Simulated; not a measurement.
**MgTl: pressure against volume**

MgTl, Pm-3m, a = 3.693 Å. The structure is a COD entry; whether it is the stable form wasn't checked. The program: PBE, PAW, 420 eV, Γ-centred 12×12×12 mesh on 2 atoms, Gaussian smearing 0.10 eV; no spin polarisation. Symmetry fixes shape and atoms, so the cell is only scaled; pressure is positive in compression.

```
V (Å³/atom) P (GPa)
     22.170        ?
     22.926     3.95
     23.681     2.40
     24.437     1.11
     25.193     0.02
     25.949    -0.89
     26.705    -1.66
     27.712    -2.49
```

Take V0 = 25.193 Å³/atom, count pressures from its P0 = 0.02 GPa, fit the third-order Birch–Murnaghan form to the other rows, and predict the missing pressure.

With the Eulerian strain f = ½[(V0/V)^(2/3) − 1] and y = (P − P0)/[3f(1 + 2f)^(5/2)], the form is the line y = B0 + 1.5 B0 (B0′ − 4) f. Rows (f, y): 0.03244, 34.5; 0.02106, 34.0; 0.01026, 33.7; -0.00976, 32.6; -0.01906, 32.4; -0.03078, 31.9. Means f = 0.0006933, y = 33.183; Σ(Δf)² = 0.003004, ΣΔfΔy = 0.1253; the slope is their ratio. y = 33.15 + 41.72 f GPa, so B0 = 33.1 GPa and B0′ = 4 + 2 × (41.72)/(3 × 33.15) = 4.84. At V = 22.170, f = 0.04448, y = 35.01 and P = 5.80 GPa. The run gave 5.81 GPa, so the fit is 0.01 GPa too low, a small miss on the scale of the series.

Spin–orbit coupling is left out, which can shift energies with elements as heavy as these.

Wall-clock times with 2 atoms in the input, where recorded: PBE single point (7 runs), 3 to 4.1 s each; PBE cell relaxation, 17 s. They ran on one thread of Arm Neoverse V1. Launch command: `dft run input.yaml --threads 1 --pin off --max-ram 2560MiB --backend cpu --events-out ev --progress --plain --runs-dir out`. Each time covers all that its run computed. The hosts were shared with other jobs. The program was a development build.
